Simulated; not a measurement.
Crystal: BaTiO3.

```
CELL_PARAMETERS angstrom
3.99980 0.00000 0.00000
0.00000 3.99980 0.00000
0.00000 0.00000 4.01800
ATOMIC_POSITIONS crystal
Ba 0.00000 0.00000 0.00000
Ti 0.50000 0.50000 0.49000
O 0.00000 0.50000 0.51700
O 0.50000 0.00000 0.51700
O 0.50000 0.50000 0.01900
```

Base run:

| Quantity | Value |
| --- | --- |
| Program | unnamed code |
| Functional | PBEsol |
| Potentials or basis | all-electron LAPW, scalar-relativistic |
| Cutoff | 400 eV |
| Density cutoff | 1600 eV |
| Basis error allowed | 0.002 eV/atom |
| k mesh | 7 × 7 × 7 |
| Occupations | fermi-dirac, width 0.05 eV |
| Spin | no spin polarisation |

Its results: band gap on the k mesh 1.88 eV, indirect (least direct gap 2.04 eV); pressure -3.8 GPa; largest force 0.359 eV/Å.

After a change of settings the same cell gave: band gap on the k mesh 2.10 eV, indirect (least direct gap 2.26 eV); pressure -3.2 GPa; largest force 0.264 eV/Å. Which change was it?
A. functional from PBEsol to LDA
B. hubbard terms from none to Ti d U = 2 eV
C. functional from PBEsol to revPBE
D. hubbard terms from none to Ti d U = 8 eV

B.

The U term pushes filled and empty states of the shell apart.

Caveats: spin-orbit coupling is left out, which moves the levels of the heavy elements; the mesh misses the band edges, which the band path finds closer together; U is the effective U less J, on atomic orbitals that reach past the spheres (some runs).

Not every run made on this cell is shown here.

Cost: 16 timed runs behind this (inputs of 5 atoms) took 11 to 34 s of wall time each (median 21 s), on 4 threads of various AMD EPYC and Intel Xeon processors. For example: PBE single point, 11 s; LDA band structure, 16 s; PBEsol band structure, 17 s; revPBE band structure, 18 s; PBE band structure (5 runs), 20 to 29 s each. This isn't a like-for-like benchmark. The hosts were shared, and the program was a development build.
